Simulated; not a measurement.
## Epitaxial strain in LiPb: moduli and critical thickness

Theory: DFT r2SCAN, scalar-relativistic, plane waves, PAW. Settings: 500 eV cutoff, 14×14×14 k-mesh, Gaussian smearing of 0.10 eV, no spin polarisation.

Reference structure (relaxed):

```
CELL_PARAMETERS angstrom
3.54478 0.00000 0.00000
0.00000 3.54478 0.00000
0.00000 0.00000 3.54478
ATOMIC_POSITIONS crystal
Li 0.50000 0.50000 0.50000
Pb 0.00000 0.00000 0.00000
```

The a-b plane is strained alike in both directions, as on a substrate, while c and the atoms relax within the symmetry that the strain leaves. Stress is positive in compression; energies are free energies at the smearing used, per atom. In a metal the modulus and the response of c depend on the k mesh and the smearing, and in simple metals such as Al they can be off by tens of per cent.

Spin-orbit coupling is left out, which matters for the bands and energies of heavy elements.

| strain (%) | c (Å) | σ in plane (GPa) | ΔE (meV/atom) |
| --- | --- | --- | --- |
| -3.0 | 3.6450 | 1.78 | 7.43 |
| -2.0 | 3.5958 | 1.30 | 3.03 |
| -1.0 | 3.5711 | 0.51 | 0.56 |
| +0.0 | 3.5448 | -0.11 | 0.00 |
| +1.0 | 3.5081 | -0.64 | 0.90 |
| +2.0 | 3.4834 | -1.22 | 3.52 |
| +3.0 | 3.4586 | -1.71 | 7.60 |

**Question.** Get the biaxial modulus twice, from the stresses and from the energies of the innermost pair.

**Answer.** From stress: M = −Δσ/Δε = (0.51 − (-0.64)) / 0.020 = 58 GPa. Two in-plane directions each store σε/2, so the energy density is Mε²: M = (mean ΔE)/(V ε²) = 0.73 meV / (22.271 Å³ × 0.010²) × 0.16022 GPa Å³/meV = 52 GPa. The gap between them shows the noise of energies of a few meV and terms beyond second order.

**Question.** How well does Mε², with M from the stresses, predict the outermost points?

**Answer.** 7.2 meV predicted against 7.4 computed at -3.0 %; 7.2 meV predicted against 7.6 computed at +3.0 %. The departures hold terms beyond second order and the noise of the energies.

**Question.** How does c respond, and up to what thickness can a film with 1 % or 2 % misfit stay coherent on a thick substrate?

**Answer.** c answers with ε_c = −0.89 ε. In an isotropic solid that ratio is 2ν/(1 − ν), so ν = r/(2 + r) = 0.31. A film of thickness h stores Mε²h per area, 5.8 mJ/m² per nm at 1 %. The Matthews–Blakeslee balance for pure edge misfit dislocations, h = b/(8πf(1 + ν)) × (ln(h/b) + 1), with b taken as the in-plane vector a = 3.54 Å, solved by iteration, gives 3.6 nm at f = 1 % and 1.2 nm at 2 %. This is an isotropic estimate in which the moduli cancel; the real Burgers vector, glide system, anisotropy and slow kinetics can shift it by a factor of a few, mostly upward.

Wall-clock times with 2 atoms in the input, where recorded: r2SCAN single point, 11 s on one thread of Arm Neoverse V1; r2SCAN cell relaxation (6 runs), 31 to 48 s each on one thread of virtual AMD Turin (Zen 5). Launch command: `dft run input.yaml --threads 1 --pin off --max-ram 2560MiB --backend cpu --events-out ev --progress --plain --runs-dir out`. Each time covers all that its run computed. The hosts were shared, so the times are rough. The program was a development build.
